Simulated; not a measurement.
# BN: energy above lowest point as volume scale varies

Results calculated with an electronic-structure code, not measured. Free energy against uniform scaling of the volume at fixed shape and fractions; periodic cell, basis, potentials, k mesh and filling as listed.

The cell before it is scaled or strained (space group Fmm2, No. 42):
```
BN
1.0
      0.0000     3.4953     2.1661
      1.2516     0.0000     2.1661
      1.2516     3.4953     0.0000
B N
1 1
Direct
  0.00005 0.00005 0.99995
  0.66667 0.66667 0.33333
```

Settings of every row: functional PBEsol; dispersion none; potentials PAW; wave cutoff 550 eV; density cutoff 2200 eV; k mesh 10x10x10; k shift 0x0x0; occupations fixed; smearing width 0 eV; spin none.

Limits: a layered crystal: even scaling strains the bonds within the layers, so this curve is stiffer than the crystal under pressure; the cell comes from a prototype or a list of computed structures and needn't be the stable phase.

| row | volume scale | V (Å³/atom) | energy above lowest point (meV/atom) |
| --- | --- | --- | --- |
| 1 | 0.94 | 8.908 | 29.2 |
| 2 | 0.96 | 9.097 | ? |
| 3 | 0.98 | 9.287 | 3.5 |
| 4 | 1 | 9.476 | 0 |
| 5 | 1.02 | 9.666 | 2 |
| 6 | 1.04 | 9.855 | 8.9 |
| 7 | 1.06 | 10.045 | 20.5 |

Question: what energy above lowest point should row 2 give?

Worked fit of energy above lowest point. Take u = (V_r/V)^(2/3) − 1 with V_r = 9.571 Å³ an atom, which is twice the finite (Eulerian) strain; such expansions in the strain, on which the Birch-Murnaghan equation of state is built, carry the rest volume and the bulk modulus. The shown rows have u = 0.04902, 0.02028, 0.00667, -0.00656, -0.01931, -0.03171. Least squares give energy above lowest point = 0.35 − 153.7 × u + 15150 × u² meV/atom; a straight line predicts inner rows, each left out in turn, worse (root mean square 10 against 0.056 meV/atom). The rows lie off it by 0.0, 0.0, 0.0, 0.0, -0.1, 0.0. Its lowest point lies at u = 0.0051, or V = 9.499 Å³ an atom, and the curvature there gives the bulk modulus at fixed shape and fractions, B = (4/9)(1 + u)² E″(u)/V = 229 GPa. Letting shape and atoms relax would as a rule lower it, by much in layered, chain or molecular crystals. The withheld row has u = 0.03444, so the fit gives 0.35 − 153.7 × (0.03444) + 15150 × (0.03444)² = 13.0 meV/atom.

The calculation gave 13.1 meV/atom. The fit lies 0.1 meV/atom (0.34 % of the column's range) below it, one unit of the last digit.

Timing: 7 timed runs behind this (inputs of 2 atoms) needed 2.4 to 2.6 s of wall time each (median 2.5 s), on one thread of Arm Neoverse V2. The hosts were shared with other jobs. The program was a development build.
